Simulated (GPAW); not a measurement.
CdO (Monteponite):

```xyz
2
Lattice="0.0000 2.3495 2.3495 2.3495 0.0000 2.3495 2.3495 2.3495 0.0000" Properties=species:S:1:pos:R:3 pbc="T T T"
Cd    0.0000    0.0000    0.0000
O     2.3495    2.3495    2.3495
```

* Program: GPAW 26.7.0
* Task: relaxation of cell and atoms
* Functional: PBEsol
* Dispersion: D3(BJ)
* Potentials or basis: PAW data sets generated in the run's folder for this functional
* Cutoff: 800 eV
* Basis: pw
* k mesh: 10 × 10 × 10
* Occupations: fermi-dirac, width 0.05 eV
* Spin: no spin polarisation

At the start: pressure -4.5 GPa; volume 12.97 Å³/atom.

**Question.** How do energy, volume and symmetry change on relaxing?

**Answer.** Over 12 steps the energy falls by 5.5 meV/atom and the volume is 12.58 Å³/atom (-3.0 %); space group Fm-3m (No. 225, to 0.05 Å).

The path:
| step | energy change (eV) | largest force (eV/Å) | pressure (GPa) | volume (Å³) |
| --- | --- | --- | --- | --- |
| 1 | 0.0000 | 0.0000 | -4.52 | 25.94 |
| 2 | -0.0036 | 0.0000 | -3.78 | 25.80 |
| 3 | -0.0083 | 0.0000 | -2.36 | 25.54 |
| 4 | -0.0110 | 0.0000 | -0.43 | 25.21 |
| 5 | -0.0094 | 0.0000 | 1.70 | 24.88 |
| 6 | -0.0095 | 0.0000 | 1.62 | 24.89 |
| 7 | -0.0098 | 0.0000 | 1.46 | 24.91 |
| 8 | -0.0101 | 0.0000 | 1.24 | 24.95 |
| 9 | -0.0104 | 0.0000 | 0.95 | 24.99 |
| 10 | -0.0107 | 0.0000 | 0.63 | 25.04 |
| 11 | -0.0109 | 0.0000 | 0.27 | 25.10 |
| 12 | -0.0110 | 0.0000 | -0.09 | 25.16 |

Final structure:
```
Cd O
1.0
     0.00000    2.32563    2.32563
     2.32563    0.00000    2.32563
     2.32563    2.32563    0.00000
Cd O
1 1
Cartesian
  0.0000 0.0000 0.0000
  2.3256 2.3256 2.3256
```

Caveat: the real-space grid changes only in steps as the cell moves; pairwise dispersion overbinds metals, which lowers pressure and volume.

Cost: the PBEsol+D3(BJ) cell relaxation behind this (2 atoms in its input) took 4.4 min on one thread of Arm Neoverse V1. The host was shared with other jobs.
